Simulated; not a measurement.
toluene on a (111) slab of InSb (F-43m (No. 216)), 4 planes, outer planes In (top) and Sb (bottom), 1 a cell of 74.2 Å², relaxed and still whole (its atoms last):

```yaml
crystal:
  lattice:
    - [9.25864, 0.00000, 0.00000]
    - [-4.62932, 8.01822, 0.00000]
    - [0.00000, 0.00000, 27.26868]
  atoms:
    - { symbol: Sb, position: [0.50000, 0.00000, 0.29338] }
    - { symbol: Sb, position: [0.50000, 0.50000, 0.29338] }
    - { symbol: Sb, position: [0.00000, 0.00000, 0.29338] }
    - { symbol: Sb, position: [0.00000, 0.50000, 0.29338] }
    - { symbol: In, position: [0.16667, 0.83333, 0.32803] }
    - { symbol: In, position: [0.16667, 0.33333, 0.32803] }
    - { symbol: In, position: [0.66667, 0.83333, 0.32803] }
    - { symbol: In, position: [0.66667, 0.33333, 0.32803] }
    - { symbol: Sb, position: [0.62274, 0.81650, 0.43596] }
    - { symbol: Sb, position: [0.66771, 0.33796, 0.43850] }
    - { symbol: Sb, position: [0.18128, 0.82321, 0.43663] }
    - { symbol: Sb, position: [0.18101, 0.37348, 0.43472] }
    - { symbol: In, position: [0.32437, 0.66745, 0.50265] }
    - { symbol: In, position: [0.31867, 0.16768, 0.44984] }
    - { symbol: In, position: [0.83703, 0.68873, 0.44912] }
    - { symbol: In, position: [0.83868, 0.15775, 0.45224] }
    - { symbol: C, position: [0.79719, 0.68555, 0.58620] }
    - { symbol: C, position: [0.82039, 0.85738, 0.58002] }
    - { symbol: C, position: [0.97554, 0.99325, 0.56723] }
    - { symbol: C, position: [0.99629, 0.15249, 0.56156] }
    - { symbol: C, position: [0.86081, 0.17820, 0.56789] }
    - { symbol: C, position: [0.70513, 0.04328, 0.58066] }
    - { symbol: C, position: [0.68604, 0.88534, 0.58695] }
    - { symbol: H, position: [0.76343, 0.64159, 0.62420] }
    - { symbol: H, position: [0.91127, 0.68304, 0.57691] }
    - { symbol: H, position: [0.69596, 0.59446, 0.56266] }
    - { symbol: H, position: [0.08130, 0.97386, 0.56147] }
    - { symbol: H, position: [0.11803, 0.25711, 0.55175] }
    - { symbol: H, position: [0.87714, 0.30264, 0.56358] }
    - { symbol: H, position: [0.59841, 0.06153, 0.58542] }
    - { symbol: H, position: [0.56426, 0.78094, 0.59702] }
```

Level of theory: DFT PBE+D3(BJ), scalar-relativistic, plane waves, PAW. Settings: cutoff 420 eV, Γ-centred mesh 3×3×1 on the computed 31-atom cell, Gaussian smearing of 0.10 eV; no spin polarisation. The cell repeats along c with a dipole correction in the vacuum.

It binds with 0.75 eV a molecule against the clean slab and the free molecule (no zero-point or thermal terms); its shortest contact is C–In 3.16 Å. Take first-order desorption with no barrier to adsorption, no reaction on the face and an assumed prefactor of 10^13 s⁻¹.

(1) How long does a molecule stay at 400 K?

(2) Where does its peak lie in a desorption experiment heated at 1 K/s?

(3) Is this physisorption or chemisorption?

The clean reference is an ideal cut relaxed in this small cell. Real faces with dangling bonds reconstruct or are passivated, and a lower clean face would weaken the binding, shorten τ and lower T_p.

The molecule may also break up before it leaves, which wasn't tried.

Answers

(1) τ = ν⁻¹·exp(E/k_BT) with k_BT = 0.0345 eV: E/k_BT = 21.8, so τ ≈ 3×10^-4 s. At about one hit a site a second (10⁻⁶ mbar) the coverage is near τ × 1 s⁻¹, so a layer needs roughly 4×10^-3 mbar.

(2) The peak obeys E/(k_B·T_p²) = (ν/β)·exp(−E/k_BT_p). Solving gives T_p ≈ 271 K (E/k_BT_p = 32.1). An error of 0.1 eV in E moves it by about 36 K, and larger molecules have larger prefactors, which lowers it.

(3) The tightest contact, C–In 3.16 Å, is 1.45 times the sum of covalent radii, and deformation and lateral interaction add up to -0.14 eV; about 0.03 e cross the plane between them. This is physisorption.

Wall-clock times, where recorded: PBE+D3(BJ) cell relaxation (2 atoms), 9.5 s; PBE+D3(BJ) single point (3 runs, 15 to 31 atoms), 10 to 65 s each; PBE+D3(BJ) relaxation (4 runs, 15 to 31 atoms), 17 s to 44 min each. They ran on 4 threads of Arm Neoverse V2 or Intel Xeon 6975P-C (Granite Rapids). Launch command of the longest: `dft run input.yaml --threads 4 --pin off --max-ram 10240MiB --backend cpu --events-out ev --progress --plain --runs-dir out`. This isn't a like-for-like benchmark. The hosts were shared with other jobs. The program was a development build.
